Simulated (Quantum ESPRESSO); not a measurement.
**SiRu under changes of volume**

One of the cells (12.399 Å³/atom); the others are scaled copies at fixed shape and fractional positions:

```
Ru Si
1.0
     2.91612    0.00000    0.00000
     0.00000    2.91612    0.00000
     0.00000    0.00000    2.91612
Ru Si
1 1
Direct
  0.00000 0.00000 0.00000
  0.50000 0.50000 0.50000
```

The cell comes from a database or a generator and needn't be the stable form of this composition.

| Item | Value |
| --- | --- |
| Program | Quantum ESPRESSO 7.5 |
| Functional | r2SCAN |
| Potentials or basis | SG15 PBE 1.2 |
| Cutoff | 952 eV |
| Density cutoff | 3810 eV |
| k mesh | 7 × 7 × 7 |
| Occupations | fermi-dirac, width 0.05 eV |
| Spin | no spin polarisation |

| volume (Å³/atom) | energy over the lowest point (meV/atom) | pressure (GPa) |
| --- | --- | --- |
| 11.655 | ? | ? |
| 11.903 | 20.81 | 12.7 |
| 12.151 | 5.90 | 6.5 |
| 12.399 | 0.00 | 0.9 |
| 12.647 | 2.36 | -4.2 |
| 12.895 | 12.48 | -9.0 |
| 13.143 | 29.66 | -13.3 |

Task: What does the run at 11.655 Å³/atom give?

Result: Energy over the lowest point 45.92 meV/atom; pressure 19.7 GPa.

Worked out: A Birch-Murnaghan fit of order 3 (a polynomial in V^(-2/3)) to the other rows has its minimum at 12.45 Å³/atom with B0 = V·E''(V) = 265 GPa and B' = 2.9. It gives 45.43 meV/atom at 11.655 Å³/atom, against the run's 45.92, and -dE/dV = 19.2 GPa, against 19.7.

Energies are extrapolated to zero smearing.

Caveats: the potentials were made for another functional, which shifts forces and pressure.

Run times: 7 timed runs behind this (r2SCAN single point; inputs of 2 atoms) took 38 to 46 s of wall time each (median 43 s), on 2 MPI ranks of Intel Xeon 6975P-C (Granite Rapids). Launch command: `OMP_NUM_THREADS=1 mpirun -n 2 pw.x -nk 2 -in pw.in > pw.out`. The hosts were shared with other jobs.
